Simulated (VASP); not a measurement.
Crystal: ZrGeTe.

```xyz
6
Lattice="3.8660 0.0000 0.0000 0.0000 3.8660 0.0000 0.0000 0.0000 8.5990" Properties=species:S:1:pos:R:3 pbc="T T T"
Zr    0.0000    1.9330    2.1412
Zr    1.9330    0.0000    6.4578
Ge    0.0000    0.0000    0.0000
Ge    1.9330    1.9330    0.0000
Te    0.0000    1.9330    5.4002
Te    1.9330    0.0000    3.1988
```

```yaml
Program: VASP 6.6.1
Task: relaxation of cell and atoms
Functional: PBE
Dispersion: D3(BJ)
Potentials_or_basis: VASP PAW PBE potentials, release 64 (Zr_sv, Ge_d, Te)
Cutoff: 600 eV
k_mesh: 10 × 10 × 6
Occupations: methfessel-paxton, width 0.1 eV
Spin: no spin polarisation
```

At the start: pressure -0.9 GPa; volume 21.42 Å³/atom.

Q: How do energy, volume and symmetry change on relaxing?

A: Over 12 steps the energy falls by 6.6 meV/atom and the volume is 21.11 Å³/atom (-1.4 %); space group P4/nmm (No. 129, to 0.05 Å).

Step by step:
| step | energy change (eV) | largest force (eV/Å) | pressure (GPa) | volume (Å³) |
| --- | --- | --- | --- | --- |
| 1 | 0.0000 | 0.4675 | -0.93 | 128.52 |
| 2 | -0.0240 | 0.3086 | 0.85 | 126.21 |
| 3 | -0.0242 | 0.2968 | 0.94 | 126.04 |
| 4 | -0.0363 | 0.1175 | -0.12 | 127.18 |
| 5 | -0.0363 | 0.1222 | -0.14 | 127.22 |
| 6 | -0.0378 | 0.0553 | -0.04 | 127.00 |
| 7 | -0.0380 | 0.0192 | 0.03 | 126.86 |
| 8 | -0.0389 | 0.0093 | 0.00 | 126.85 |
| 9 | -0.0395 | 0.0077 | -0.04 | 126.83 |
| 10 | -0.0396 | 0.0177 | -0.07 | 126.82 |
| 11 | -0.0396 | 0.0099 | 0.14 | 126.56 |
| 12 | -0.0396 | 0.0092 | 0.05 | 126.67 |

Final structure:
```
Zr Ge Te
1.0
     3.84677    0.00000    0.00000
     0.00000    3.84677    0.00000
     0.00000    0.00000    8.56038
Zr Ge Te
2 2 2
Direct
  0.00000 0.50000 0.24840
  0.50000 0.00000 0.75160
  0.00000 0.00000 0.00000
  0.50000 0.50000 0.00000
  0.00000 0.50000 0.61991
  0.50000 0.00000 0.38009
```

Caveat: pairwise dispersion overbinds metals, which lowers pressure and volume.

Cost: the PBE+D3(BJ) cell relaxation behind this (6 atoms in its input) took 18 min of wall time on 2 MPI ranks of Intel Xeon Platinum 8488C (Sapphire Rapids). Command: `mpirun -np 2 vasp_std > vasp.out`. The host was shared with other jobs.
